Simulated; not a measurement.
Molecular dynamics of LiCoO2

Input file:

```yaml
crystal:
  lattice:
    - [-2.846685, -1.643534, 4.735688]
    - [2.846685, -1.643534, 4.735688]
    - [0.0, 3.287069, 4.735688]
  atoms:
    - { symbol: Li, position: [0.5, 0.5, 0.5] }
    - { symbol: Co, position: [0.0, 0.0, 0.0], spin: 1.8 }
    - { symbol: O, position: [0.2592, 0.2592, 0.2592] }
    - { symbol: O, position: [0.7408, 0.7408, 0.7408] }
    - { symbol: Li, position: [0.0, 0.0, 0.5] }
    - { symbol: Co, position: [0.5, 0.5, 0.0], spin: 1.8 }
    - { symbol: O, position: [0.7592, 0.7592, 0.2592] }
    - { symbol: O, position: [0.2408, 0.2408, 0.7408] }
    - { symbol: Li, position: [0.0, 0.5, 0.0] }
    - { symbol: Co, position: [0.5, 0.0, 0.5], spin: 1.8 }
    - { symbol: O, position: [0.7592, 0.2592, 0.7592] }
    - { symbol: O, position: [0.2408, 0.7408, 0.2408] }
    - { symbol: Li, position: [0.5, 0.0, 0.0] }
    - { symbol: Co, position: [0.0, 0.5, 0.5], spin: 1.8 }
    - { symbol: O, position: [0.2592, 0.7592, 0.7592] }
    - { symbol: O, position: [0.7408, 0.2408, 0.2408] }
magnetization:
  spin_polarized: true
basis:
  ecutwfc: 420.0
kpoints:
  mp_grid: { grid: [2, 2, 2] }
hamiltonian:
  xc: pbe
scf:
  occupations: { method: fermi_dirac, width: 0.05 }
  lower_state_search: "off"
md:
  timestep: 1
  n_steps: 40
  ensemble: nve
  temperature: 2400.0
  initial_velocities: maxwell_boltzmann
  seed: 476416
```

Launched with:

```bash
$ dft run input.yaml --threads 1 --pin off --max-ram 3072MiB --backend cpu --events-out ev --progress --plain --runs-dir out
```

It starts from an unrelaxed structure (largest force component 0.58 eV/Å).

Output, in part (warnings, step lines):

```
WARN: the starting moments were not kept: the SCF closed with an absolute magnetisation of 1.4e-5 μB, where they sum to 7.2 μB in size (4 sites). That is at most 0.1 of that sum. Measured as dr2_m measures the in/out step, that magnetisation stands 3.3e-11 eV from none, at or under the …
md step     0: t =     0.00 fs  T =  2400.0 K  F+E_penalty+E_count = -25866.73102868 eV  E_kin = 4.653360 eV  conserved = -25862.07766871 eV  (21 SCF iters)
md step     1: t =     1.00 fs  T =  2371.5 K  F+E_penalty+E_count = -25866.67573624 eV  E_kin = 4.598101 eV  conserved = -25862.07763542 eV  (13 SCF iters)
md step     2: t =     2.00 fs  T =  2315.0 K  F+E_penalty+E_count = -25866.56613456 eV  E_kin = 4.488576 eV  conserved = -25862.07755842 eV  (14 SCF iters)
md step     3: t =     3.00 fs  T =  2231.5 K  F+E_penalty+E_count = -25866.40404205 eV  E_kin = 4.326618 eV  conserved = -25862.07742446 eV  (14 SCF iters)
md step     4: t =     4.00 fs  T =  2122.4 K  F+E_penalty+E_count = -25866.19235836 eV  E_kin = 4.115142 eV  conserved = -25862.07721624 eV  (14 SCF iters)
md step     5: t =     5.00 fs  T =  1990.0 K  F+E_penalty+E_count = -25865.93529036 eV  E_kin = 3.858376 eV  conserved = -25862.07691453 eV  (15 SCF iters)
md step     6: t =     6.00 fs  T =  1837.2 K  F+E_penalty+E_count = -25865.63860763 eV  E_kin = 3.562108 eV  conserved = -25862.07649945 eV  (14 SCF iters)
md step     7: t =     7.00 fs  T =  1667.9 K  F+E_penalty+E_count = -25865.30987244 eV  E_kin = 3.233914 eV  conserved = -25862.07595807 eV  (16 SCF iters)
md step     8: t =     8.00 fs  T =  1487.1 K  F+E_penalty+E_count = -25864.95857538 eV  E_kin = 2.883286 eV  conserved = -25862.07528912 eV  (16 SCF iters)
md step     9: t =     9.00 fs  T =  1300.5 K  F+E_penalty+E_count = -25864.59610345 eV  E_kin = 2.521595 eV  conserved = -25862.07450809 eV  (15 SCF iters)
md step    10: t =    10.00 fs  T =  1115.0 K  F+E_penalty+E_count = -25864.23547422 eV  E_kin = 2.161826 eV  conserved = -25862.07364848 eV  (15 SCF iters)
md step    11: t =    11.00 fs  T =   937.7 K  F+E_penalty+E_count = -25863.89078252 eV  E_kin = 1.818020 eV  conserved = -25862.07276241 eV  (15 SCF iters)
md step    12: t =    12.00 fs  T =   775.9 K  F+E_penalty+E_count = -25863.57635359 eV  E_kin = 1.504433 eV  conserved = -25862.07192035 eV  (15 SCF iters)
md step    13: t =    13.00 fs  T =   636.7 K  F+E_penalty+E_count = -25863.30566026 eV  E_kin = 1.234460 eV  conserved = -25862.07120034 eV  (15 SCF iters)
md step    14: t =    14.00 fs  T =   525.8 K  F+E_penalty+E_count = -25863.09014086 eV  E_kin = 1.019466 eV  conserved = -25862.07067504 eV  (27 SCF iters)
md step    15: t =    15.00 fs  T =   447.5 K  F+E_penalty+E_count = -25862.93810477 eV  E_kin = 0.867706 eV  conserved = -25862.07039885 eV  (24 SCF iters)
md step    16: t =    16.00 fs  T =   404.1 K  F+E_penalty+E_count = -25862.85392046 eV  E_kin = 0.783524 eV  conserved = -25862.07039684 eV  (31 SCF iters)
md step    17: t =    17.00 fs  T =   395.6 K  F+E_penalty+E_count = -25862.83764258 eV  E_kin = 0.766983 eV  conserved = -25862.07065931 eV  (29 SCF iters)
md step    18: t =    18.00 fs  T =   419.8 K  F+E_penalty+E_count = -25862.88515788 eV  E_kin = 0.814013 eV  conserved = -25862.07114452 eV  (25 SCF iters)
md step    19: t =    19.00 fs  T =   473.0 K  F+E_penalty+E_count = -25862.98881249 eV  E_kin = 0.917024 eV  conserved = -25862.07178868 eV  (28 SCF iters)
md step    20: t =    20.00 fs  T =   549.7 K  F+E_penalty+E_count = -25863.13837532 eV  E_kin = 1.065855 eV  conserved = -25862.07252012 eV  (28 SCF iters)
md step    21: t =    21.00 fs  T =   644.1 K  F+E_penalty+E_count = -25863.32213508 eV  E_kin = 1.248863 eV  conserved = -25862.07327185 eV  (30 SCF iters)
md step    22: t =    22.00 fs  T =   749.9 K  F+E_penalty+E_count = -25863.52794116 eV  E_kin = 1.453951 eV  conserved = -25862.07398987 eV  (30 SCF iters)
md step    23: t =    23.00 fs  T =   861.0 K  F+E_penalty+E_count = -25863.74406119 eV  E_kin = 1.669425 eV  conserved = -25862.07463601 eV  (33 SCF iters)
md step    24: t =    24.00 fs  T =   972.0 K  F+E_penalty+E_count = -25863.95980989 eV  E_kin = 1.884624 eV  conserved = -25862.07518595 eV  (34 SCF iters)
md step    25: t =    25.00 fs  T =  1078.1 K  F+E_penalty+E_count = -25864.16596439 eV  E_kin = 2.090338 eV  conserved = -25862.07562612 eV  (40 SCF iters)
md step    26: t =    26.00 fs  T =  1175.4 K  F+E_penalty+E_count = -25864.35500551 eV  E_kin = 2.279052 eV  conserved = -25862.07595333 eV  (15 SCF iters)
md step    27: t =    27.00 fs  T =  1261.0 K  F+E_penalty+E_count = -25864.52121782 eV  E_kin = 2.445049 eV  conserved = -25862.07616931 eV  (15 SCF iters)
md step    28: t =    28.00 fs  T =  1332.9 K  F+E_penalty+E_count = -25864.66066711 eV  E_kin = 2.584385 eV  conserved = -25862.07628201 eV  (22 SCF iters)
md step    29: t =    29.00 fs  T =  1389.8 K  F+E_penalty+E_count = -25864.77107691 eV  E_kin = 2.694770 eV  conserved = -25862.07630693 eV  (17 SCF iters)
md step    30: t =    30.00 fs  T =  1431.4 K  F+E_penalty+E_count = -25864.85163161 eV  E_kin = 2.775372 eV  conserved = -25862.07625977 eV  (17 SCF iters)
md step    31: t =    31.00 fs  T =  1457.8 K  F+E_penalty+E_count = -25864.90274306 eV  E_kin = 2.826586 eV  conserved = -25862.07615664 eV  (16 SCF iters)
md step    32: t =    32.00 fs  T =  1469.8 K  F+E_penalty+E_count = -25864.92581570 eV  E_kin = 2.849805 eV  conserved = -25862.07601097 eV  (15 SCF iters)
md step    33: t =    33.00 fs  T =  1468.5 K  F+E_penalty+E_count = -25864.92303814 eV  E_kin = 2.847206 eV  conserved = -25862.07583219 eV  (15 SCF iters)
md step    34: t =    34.00 fs  T =  1455.3 K  F+E_penalty+E_count = -25864.89721808 eV  E_kin = 2.821591 eV  conserved = -25862.07562679 eV  (15 SCF iters)
md step    35: t =    35.00 fs  T =  1431.9 K  F+E_penalty+E_count = -25864.85166438 eV  E_kin = 2.776266 eV  conserved = -25862.07539882 eV  (14 SCF iters)
md step    36: t =    36.00 fs  T =  1400.3 K  F+E_penalty+E_count = -25864.79010623 eV  E_kin = 2.714956 eV  conserved = -25862.07515061 eV  (14 SCF iters)
md step    37: t =    37.00 fs  T =  1362.5 K  F+E_penalty+E_count = -25864.71663070 eV  E_kin = 2.641746 eV  conserved = -25862.07488491 eV  (12 SCF iters)
md step    38: t =    38.00 fs  T =  1320.9 K  F+E_penalty+E_count = -25864.63561581 eV  E_kin = 2.561010 eV  conserved = -25862.07460591 eV  (13 SCF iters)
md step    39: t =    39.00 fs  T =  1277.7 K  F+E_penalty+E_count = -25864.55163640 eV  E_kin = 2.477315 eV  conserved = -25862.07432119 eV  (13 SCF iters)
md step    40: t =    40.00 fs  T =  1235.4 K  F+E_penalty+E_count = -25864.46932949 eV  E_kin = 2.395287 eV  conserved = -25862.07404252 eV  (13 SCF iters)
```

All steps were run. The conserved energy stayed within 0.45 meV per atom of its start (net change 0.23 meV per atom), so the integration is sound. A run of 0.04 ps of so small a system gives no equilibrium averages. No Hubbard correction was used and the magnetic state wasn't searched. Limits of this set-up: coarse k mesh.

Mean squared displacements from the first frame to the last, about the centre of mass: Li 0.17 Å², Co 0.02 Å², O 0.02 Å².

Last frame:

```xyz
16
Lattice="-2.8467 -1.6435 4.7357 2.8467 -1.6435 4.7357 0.0000 3.2871 4.7357" Properties=species:S:1:pos:R:3
Li 0.263 -0.379 7.420
Co -0.046 0.086 -0.012
O 0.018 -0.002 3.792
O 0.069 0.057 10.487
Li 0.395 1.887 2.394
Co -0.039 -1.677 4.847
O 0.001 -1.646 8.585
O -0.002 1.603 5.841
Li 1.357 -0.931 2.235
Co -1.405 0.880 4.582
O -1.363 0.857 8.512
O 1.373 -0.863 5.765
Li -1.103 -0.781 2.441
Co 1.392 0.705 4.668
O 1.356 0.918 8.556
O -1.487 -0.813 5.619
```

Run time: 16 min on 1 thread of Arm Neoverse V1, with other jobs on the host, peak memory 0.54 GiB.
